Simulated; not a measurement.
ZrSeS, 3 atoms in the cell. Symmetry: P3m1, No. 156, trigonal system. The conventional cell has a = 3.750 Å, b = 3.750 Å, c = 6.235 Å, α = 90.00°, β = 90.00°, γ = 120.00°. Zr (site symmetry 3m) has 3 S at 2.57 Å and 3 Se at 2.70 Å as nearest neighbours. Around Se (site symmetry 3m) lie 3 Zr at 2.70 Å. Around S (site symmetry 3m) lie 3 Zr at 2.57 Å. The cell comes from a database or a generator and needn't be the stable form of this composition.

| Item | Value |
| --- | --- |
| Program | unnamed code |
| Task | single point |
| Functional | PBE |
| Potentials or basis | built-in PAW |
| Cutoff | 420 eV (not typed: the program's choice for these potentials) |
| k mesh | 8 × 8 × 5 |
| Occupations | fermi-dirac, width 0.05 eV |
| Spin | no spin polarisation |

Potentials or basis: built-in PAW.

Run with:

```console
$ dft run input.yaml --threads 2 --pin off --max-ram 5120MiB --backend cpu --events-out ev --progress --plain --runs-dir out
```

Hardware: 2 threads of Intel(R) Xeon(R) Processor @ 2.70GHz, with other jobs on the host.

**Question.** How long does it take, and how much memory?

**Answer.** Run time: 3 s on 2 threads of Intel(R) Xeon(R) Processor @ 2.70GHz, with other jobs on the host, peak memory 0.44 GiB. Counts: scf iterations 7, plane waves 1521, k points 40, bands 21.
